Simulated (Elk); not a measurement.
## TiFe: levels along high-symmetry lines

```
Ti Fe
1.0
     2.93868    0.00000    0.00000
     0.00000    2.93868    0.00000
     0.00000    0.00000    2.93868
Ti Fe
1 1
Direct
  0.00000 0.00000 0.00000
  0.50000 0.50000 0.50000
```

Atoms are numbered in the order listed.

Conventional cell: a = 2.939 Å, b = 2.939 Å, c = 2.939 Å, α = 90.00°, β = 90.00°, γ = 90.00°. Around Ti (atom 1) lie 8 Fe at 2.54 Å. Fe (atom 2) is surrounded by 8 Ti at 2.54 Å.

The cell is the one relaxed in the Materials Project (mp-305), not relaxed further here; entries there can be hypothetical.

Spin polarisation is left out, and whether a magnetic state lies lower isn't shown here.

All numbers below come from DFT, PBE, all-electron APW+lo, Dirac cores, scalar-relativistic bands (Elk 11.2.3 with local patches).

The runs use a Γ-centred 10×10×10 k mesh, Fermi–Dirac smearing of 0.0272 eV, R·Kmax = 8 on the mean sphere radius, lmax = 10, no spin polarisation; no run of a second program bears this one out, and levels, gaps and moments can depend on Elk's basis and start.

Points in fractions of the reciprocal vectors of this cell: Γ (0, 0, 0), X (0, 0.5, 0), M (0.5, 0.5, 0), R (0.5, 0.5, 0.5). The path joins them by straight lines in the order Γ–X–M–Γ–R–X–R–M; legs that retrace an earlier one aren't tabulated. Energies are in eV from the Fermi level.

Question: Is there a gap?

Answer: none: bands cross the Fermi level, a metal.

Question: List the levels between -20 and 10 eV at the symmetry points.

Answer: 
Γ: -7.59, -3.87 (×2), -1.08 (×3), 1.27 (×2), 3.22 (×3), 9.75 (×3)
X: -3.90, -3.65, -2.19, -1.14 (×2), -0.72, -0.51, 0.87, 0.87 (×2), 2.54, 4.34
M: -4.38, -3.79, -2.25 (×2), 0.03, 0.45, 0.97 (×2), 1.72, 3.20 (×2), 3.47, 9.40, 9.85
R: -2.22 (×3), -2.00 (×3), 0.06 (×2), 3.55 (×2), 8.55, 9.26 (×3)

The Elk run behind this (2 atoms in its input) took 36 s of wall time on one thread (processor not recorded).
